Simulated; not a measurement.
From band curvature to drive current

Plane-wave DFT, r2SCAN, scalar-relativistic PAW potentials, cutoff 500 eV, no spin-orbit coupling; no spin polarisation. Relaxed crystals whose conduction band edge is a single valley at Γ; masses by central differences along the Cartesian axes of the standard setting. A star marks a structure that wasn't matched here to a measured phase, so it may never have been made and needn't be stable; unstarred phases aren't always the most stable ones.

| crystal | gap (eV) | gap kind | m_x | m_y | m_z (mₑ) |
| --- | --- | --- | --- | --- | --- |
| SnO₂ (P4_2/mnm) | 1.77 | direct | 0.228 | 0.228 | 0.193 |
| InP (P6_3mc)* | 1.10 | direct | 0.0854 | 0.0854 | 0.0726 |
| Ga₂S₃ (Cc) | 2.33 | indirect | 0.324 | 0.324 | 0.217 |
| ZnSe (F-43m) | 1.87 | direct | 0.124 | 0.124 | 0.124 |
| TiO₂ (P4_2/mnm) | 2.22 | direct | 1.18 | 1.18 | 0.585 |

Question: Take a film 7 nm thick, normal along z, current along x, at 300 K. Work out the injection velocity, the density-of-states capacitance and the confinement shift.

Answer: For a non-degenerate gas v_T = √(2k_BT/πm_x) = 5.38×10⁶ cm/s ÷ √(m_x/mₑ); one valley with both spins has C_Q = e²√(m_x m_y)/πħ² = 66.9 μF/cm² × √(m_x m_y)/mₑ; hard walls lift the first subband by ħ²π²/(2m_z t²) = 376 meV nm² ÷ (t² m_z/mₑ).
```csv
crystal,v_T (10⁷ cm/s),C_Q (μF/cm²),shift (meV)
SnO₂ (P4_2/mnm),1.13,15.3,40
InP (P6_3mc)*,1.84,5.7,106
Ga₂S₃ (Cc),0.95,21.7,35
ZnSe (F-43m),1.53,8.3,62
TiO₂ (P4_2/mnm),0.50,78.9,13
```

Question: With a gate oxide of 1 nm equivalent thickness (3.45 μF/cm²), which gives the most current per gate overdrive in the ballistic limit?

Answer: The gate capacitance is the series value C_G = 1/(1/C_ox + 1/C_Q), and the current goes as C_G v_T: InP (P6_3mc)* 1.00, ZnSe (F-43m) 0.94, SnO₂ (P4_2/mnm) 0.80, Ga₂S₃ (Cc) 0.71, TiO₂ (P4_2/mnm) 0.41 (relative). For an isotropic mass C_G v_T peaks where C_Q = C_ox, at about 0.05 mₑ. This measure doesn't part those within 10 % of the top value: InP (P6_3mc)*, ZnSe (F-43m). C_Q is the degenerate value and v_T the non-degenerate one; at high drain bias only forward-going states fill, which halves C_Q, while degeneracy raises the velocity, so values within about 10 % of each other aren't ranked. Scattering and the charge centroid are left out, and so are side valleys, which confinement lifts less and can make the lowest. In oxides whose conduction band is of d states, electrons tend to self-trap as polarons, and the band mass says little. Where the shift is under 25 meV (TiO₂ (P4_2/mnm)) higher subbands (the second lies three shifts above the first) fill in part at 300 K, so C_Q is larger than given. Semilocal functionals give gaps too small and so, as a rule, masses too light.

Cost: about 38 core-minutes for the runs cited, on Arm Neoverse V1, AMD EPYC 7571, Intel Xeon 6975P-C (Granite Rapids) (shared hosts).